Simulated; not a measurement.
**Two states of FeCO$_{3}$**

```
CELL_PARAMETERS angstrom
2.37498 1.37119 5.18406
-2.37498 1.37119 5.18406
0.00000 -2.74239 5.18406
ATOMIC_POSITIONS crystal
Fe 0.00000 0.00000 0.00000
Fe 0.50000 0.50000 0.50000
C 0.25000 0.25000 0.25000
C 0.75000 0.75000 0.75000
O 0.52410 0.97590 0.25000
O 0.25000 0.52410 0.97590
O 0.97590 0.25000 0.52410
O 0.47590 0.02410 0.75000
O 0.75000 0.47590 0.02410
O 0.02410 0.75000 0.47590
```

Single point with PBE, with U_eff = 5.53 eV on Fe d (all-electron-ortho-atomic projectors). Cutoff 420 eV, PAW datasets, 5×5×5 Γ-centred k mesh, fermi-dirac filling (width 0.1 eV).

State A: Fe1 up, Fe2 down (collinear spin). State B: Fe1 up, Fe2 up (collinear spin).

Problem. Compare the two self-consistent states.

Solution. State A is lower by 1.1 meV an atom at zero smearing.

```tsv
state	free energy (meV/atom)	largest moment in a small sphere (μB)	net moment (μB/cell)	gap on mesh (eV)	pressure (GPa)	largest force (eV/Å)
A	0.0	3.52	0.00	4.16	0.1	0.62
B	1.1	3.53	8.00	3.81	0.1	0.63
```

Origin: a database entry at a rescaled volume. Caveats: gaps of Fe, Co and Ni magnets come out low on these datasets; the state breaks the symmetry of the cell; an odd or shifted mesh can miss the band edges, so this level's true gap may be smaller.

Of two timed runs behind this (inputs of 10 atoms), the shorter took 1.8 min of wall time and the longer 2.1 min, on 2 threads of Arm Neoverse V1. Launch command: `dft run input.yaml --threads 2 --pin off --max-ram 5120MiB --backend cpu --events-out ev --progress --plain --runs-dir out`. The hosts were shared, and the program was a development build.
